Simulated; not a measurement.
# Structures of TiRh₃: which is lowest?

Plane-wave DFT with scalar-relativistic PAW potentials, cutoff 500 eV, Γ-centred meshes chosen by cell and gap, Gaussian smearing with energies taken to zero width. Every cell was relaxed (cell and atoms) in a run of its own, within the symmetry of its start. Functional: r2SCAN.

Relaxed structures (starts from databases or built by putting these elements on another compound's sites):
A. Fm-3m, 4 atoms in the computed cell, a = 6.126 Å; sites (symmetry × multiplicity) Ti m-3m × 4, Rh -43m × 8 + m-3m × 4; start: built
B. Pm-3m, 4 atoms in the computed cell, a = 3.821 Å; sites (symmetry × multiplicity) Ti m-3m × 1, Rh 4/mm.m × 3; start: database
C. Pm-3n, 8 atoms in the computed cell, a = 4.879 Å; sites (symmetry × multiplicity) Ti m-3. × 2, Rh -4m.2 × 6; start: built

Task: Rank them by energy. Could pressure change the order?

Result:
```csv
structure,group,E − E(lowest) (meV/atom),V (Å³/atom),gap on mesh (eV)
B,Pm-3m,0.0,13.94,0.00
A,Fm-3m,390,14.37,0.00
C,Pm-3n,396,14.52,0.00
```

B is lowest, 390 meV/atom under A. The lowest is also the densest of these, so pressure wouldn't bring one of the others in at first order. Other structures may lie lower than all of these, and vibrations aren't counted.

Timing: 3 timed runs behind this (r2SCAN cell relaxation; inputs of 4 to 8 atoms) took 87 s to 2.2 min of wall time each, on one thread of Arm Neoverse V1 or Arm Neoverse V2. Launch command of the longest: `dft run input.yaml --threads 1 --pin off --max-ram 3072MiB --backend cpu --events-out ev --progress --plain --runs-dir out`. The hosts were shared, and the program was a development build.
